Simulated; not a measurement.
Wanted: the native input for a run.

```
Task                : single point
Functional          : PBE
Potentials or basis : built-in PAW
Cutoff              : 420 eV (not typed: the program's choice for these potentials)
k mesh              : 12 × 12 × 12
Occupations         : fermi-dirac, width 0.05 eV
Spin                : no spin polarisation
```

Crystal: Al2Ru.

```
Ru Al
1.0
    -1.56042    1.56042    4.22181
     1.56042   -1.56042    4.22181
     1.56042    1.56042   -4.22181
Ru Al
1 2
Direct
  0.00000 0.00000 0.00000
  0.34080 0.34080 0.00000
  0.65920 0.65920 0.00000
```

The cell comes from a database or a generator and needn't be the stable form of this composition.

The input as run:

input.yaml

```yaml
crystal:
  lattice:
    - [-1.56042162, 1.56042162, 4.22180559]
    - [1.56042162, -1.56042162, 4.22180559]
    - [1.56042162, 1.56042162, -4.22180559]
  atoms:
    - { symbol: Ru, position: [0.0, 0.0, 0.0] }
    - { symbol: Al, position: [0.34079781, 0.34079781, 0.0] }
    - { symbol: Al, position: [0.65920219, 0.65920219, 0.0] }
hamiltonian:
  xc: pbe
  pseudopotentials: { kind: paw }
kpoints:
  mp_grid: { grid: [12, 12, 12] }
scf:
  occupations: { method: fermi_dirac, width: 0.05 }
output:
  forces: true
  stress: true
  eigenvalues: true
```

Potentials or basis: built-in PAW.

Launch:

```bash
$ dft run input.yaml --threads 2 --pin off --max-ram 5120MiB --backend cpu --events-out ev --progress --plain --runs-dir out
```

Results of the run:

```json
{
 "Pressure": "4.0 GPa",
 "Largest force": "0.053 eV/Å",
 "Band gap on the k mesh": "none (metal or under the smearing width)"
}
```

Run time: 5.8 s on 2 threads of Intel(R) Xeon(R) Processor @ 2.70GHz, with other jobs on the host, peak memory 0.4 GiB.
